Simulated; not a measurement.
# WSe2: relaxation, part 1 of 2

Aim: relax WSe2.

Computed with an electronic-structure code (DFT PBEsol+D3(BJ), scalar-relativistic, plane waves, PAW, unless a step's input says otherwise).

**What was measured.**

“Random anion distribution in MSxSe2−x (M = Mo, W) crystals and nanosheets”, 2018, pmc:9078701 quotes, for a bulk crystal of WSe2: lattice constant a 3.282 ± 0.001 Å; lattice constant c 12.96 ± 0.01 Å.

How close the calculation comes is told below.

### Step 1. The structure to begin with

Symmetry: P6_3/mmc, No. 194, hexagonal system. The conventional cell has a = 3.290 Å, b = 3.290 Å, c = 12.970 Å, α = 90.00°, β = 90.00°, γ = 120.00°. W (site symmetry -6m2) has 6 Se at 2.53 Å as nearest neighbours. Around Se (site symmetry 3m) lie 3 W at 2.53 Å.

Coordinates:

```
W Se
1.0
     3.29000    0.00000    0.00000
    -1.64500    2.84922    0.00000
     0.00000    0.00000   12.97000
W Se
2 4
Direct
  0.33333 0.66667 0.25000
  0.66667 0.33333 0.75000
  0.33333 0.66667 0.62100
  0.66667 0.33333 0.12100
  0.33333 0.66667 0.87900
  0.66667 0.33333 0.37900
```

The structure comes from the Crystallography Open Database.

### Step 2. Probe: one point at the start

Contents of input.yaml:

```yaml
crystal:
  lattice:
    - [3.2899984505, 0.0, 0.0]
    - [-1.6449992252, 2.8492222365, 0.0]
    - [0.0, 0.0, 12.97]
  atoms:
    - { symbol: W, position: [0.3333333333, 0.6666666667, 0.25] }
    - { symbol: W, position: [0.6666666667, 0.3333333333, 0.75] }
    - { symbol: Se, position: [0.3333333333, 0.6666666667, 0.621] }
    - { symbol: Se, position: [0.6666666667, 0.3333333333, 0.121] }
    - { symbol: Se, position: [0.3333333333, 0.6666666667, 0.879] }
    - { symbol: Se, position: [0.6666666667, 0.3333333333, 0.379] }
basis:
  ecutwfc: 420
kpoints:
  mp_grid: { grid: [6, 6, 2] }
hamiltonian:
  xc: pbesol
  pseudopotentials: { kind: paw, paw: { folder: soft_1 } }
  dispersion: d3bj
scf:
  occupations: { method: gaussian, width: 0.1 }
output:
  forces: true
  stress: true
  eigenvalues: true
```

Run with:

```sh
> dft run input.yaml --threads 4 --pin off --max-ram 8192MiB --backend cpu --events-out ev --progress --plain --runs-dir out
```

The program printed:

```text
[... 37 lines left out ...]
SCF 1 converged in 9 iterations: F = -42218.213930 eV  dr2 = 4.50e-8
SCF converged after 9 iterations
Free energy (F): -42218.213930 eV
Harris-Foulkes:  -42218.213930 eV  (|F-HF|=3.91e-9)
Internal energy: -42218.213930 eV  (E = F + TS)
E sigma→0 (E₀):  -42218.213930 eV
Fermi energy:    12.891511 eV
--- Per-component energies (eV) ---
  E_band       = -1732.225783
  E_kinetic    = 1289.202505
  E_local      = -12224.684048  (includes V_loc(G=0)·N_el)
  E_nonlocal   = -1455.577623
  E_hartree    = 6284.708423
  E_xc         = -871.478677
  E_vxc        = -825.532722  (∫ρ·V_xc dr)
  E_paw        = -25247.385169  (= ΣΔE_a)
  E_vpaw       = -1085.048847  (= ΣTr[D̂ρ^β])
  E_aug_tail   = -0.001194  (compensation charges beyond the density's cutoff)
  E_ewald      = -9994.848148
  E_disp       = -2.627522  (pairwise vdW)
  E_core_change = 4.477523  (= ΣΔE_core)
  E_smearing   = -0.000000  (= −TS)
  E_closure    = -0.000000  (closes the sum)
  Σ components = -42218.213930   (vs F -42218.213930, Δ=0.00e0)
--- Forces (eV/Å), atoms counted from 1 ---
  atom   1  W      0.00000000    -0.00000000    -0.00000000
  atom   2  W      0.00000000     0.00000000     0.00000000
  atom   3  Se    -0.00000000    -0.00000000     0.11000214
  atom   4  Se     0.00000000     0.00000000     0.11000214
  atom   5  Se    -0.00000000    -0.00000000    -0.11000214
  atom   6  Se     0.00000000     0.00000000    -0.11000214
  max |Σ_I F_I| component: 3.47e-17 eV/Å
--- Stress (GPa, compression-positive) ---
       -5.140413       0.000000      -0.000000
        0.000000      -5.140413       0.000000
       -0.000000       0.000000      -4.178785
  P = ⅓ Tr σ = -4.8199 GPa (-48.199 kbar)
--- Band table (eV; the first three rows and the last of 14) ---
  k-point 0: bands = ["-61.8128", "-61.8128", "-35.4442", "-35.4442", "-35.4441", "-35.4441", "-35.4436", "-35.4436", "-35.4435", "-35.4435", "-35.4161", "-35.4161", "-35.4158", "-35.4158", "-35.4149", "-35.4149", "-35.4146", "-35.4146", "-35.4046", "-35.4043", "-35.4024", "-35.4021", "-26.0704", "-26.0704", "-25.9307", "-25.9307", "-25.9307", "-25.9307", "-2.8610", "-2.6081", "-1.6777", "-1.2528", "5.2715", "6.3909", "8.7815", "9.7562", "9.7562", "9.7734", "9.7734", "10.8784", "10.8784", "10.9335", "10.9335", "11.3030", "11.3829", "12.4307", "15.0705", "15.0705", "15.1209", "15.1209", "15.1714", "15.1714", "15.3827", "15.3827"]
  k-point 1: bands = ["-61.8128", "-61.8128", "-35.4441", "-35.4441", "-35.4441", "-35.4441", "-35.4435", "-35.4435", "-35.4435", "-35.4435", "-35.4159", "-35.4159", "-35.4159", "-35.4159", "-35.4147", "-35.4147", "-35.4147", "-35.4147", "-35.4044", "-35.4044", "-35.4022", "-35.4022", "-26.0704", "-26.0704", "-25.9307", "-25.9307", "-25.9307", "-25.9307", "-2.7531", "-2.7531", "-1.4494", "-1.4494", "5.7369", "5.7369", "9.7646", "9.7646", "9.7646", "9.7646", "9.8195", "9.8195", "10.9059", "10.9059", "10.9059", "10.9059", "12.2160", "12.2160", "15.0767", "15.0767", "15.0767", "15.0767", "15.2956", "15.2956", "15.2956", "15.2956"]
  k-point 2: bands = ["-61.8103", "-61.8103", "-35.4439", "-35.4439", "-35.4438", "-35.4437", "-35.4430", "-35.4430", "-35.4425", "-35.4424", "-35.4163", "-35.4163", "-35.4160", "-35.4160", "-35.4155", "-35.4153", "-35.4150", "-35.4147", "-35.4040", "-35.4038", "-35.4018", "-35.4016", "-26.0582", "-26.0582", "-25.9905", "-25.9905", "-25.9446", "-25.9446", "-2.4510", "-2.2030", "-1.4512", "-1.0690", "5.7890", "6.8932", "8.4095", "8.6461", "8.7124", "9.5851", "10.1273", "10.1733", "10.2701", "10.3452", "10.5887", "11.3298", "11.3993", "11.7579", "14.0596", "14.5894", "14.6931", "14.7571", "14.9643", "14.9845", "15.5879", "15.7871"]
  k-point 13: bands = ["-61.8013", "-61.8013", "-35.4424", "-35.4424", "-35.4411", "-35.4411", "-35.4410", "-35.4410", "-35.4409", "-35.4409", "-35.4178", "-35.4178", "-35.4169", "-35.4169", "-35.4159", "-35.4159", "-35.4158", "-35.4158", "-35.4022", "-35.4022", "-35.3997", "-35.3997", "-26.1079", "-26.1079", "-26.0811", "-26.0811", "-26.0152", "-26.0152", "-0.4133", "-0.4133", "-0.3102", "-0.3102", "6.6530", "6.6530", "6.7650", "6.7650", "7.6975", "7.6975", "8.0868", "8.0868", "9.0019", "9.0019", "9.7084", "9.7084", "12.0825", "12.0825", "13.7452", "13.7452", "14.8228", "14.8228", "15.6244", "15.6244", "16.7710", "16.7710"]
```

Wall time 1.4 s (4 threads of Intel Xeon Platinum 8488C (Sapphire Rapids), shared host); peak memory 0.58 GiB.

Read-out: pressure -4.8 GPa, largest force 0.11 eV/Å, gap on this mesh 0.94 eV. The gap decides the next run's mesh: 9×9×2 points and a smearing of 0.02 eV.

(Continued in part 2 of 2.)
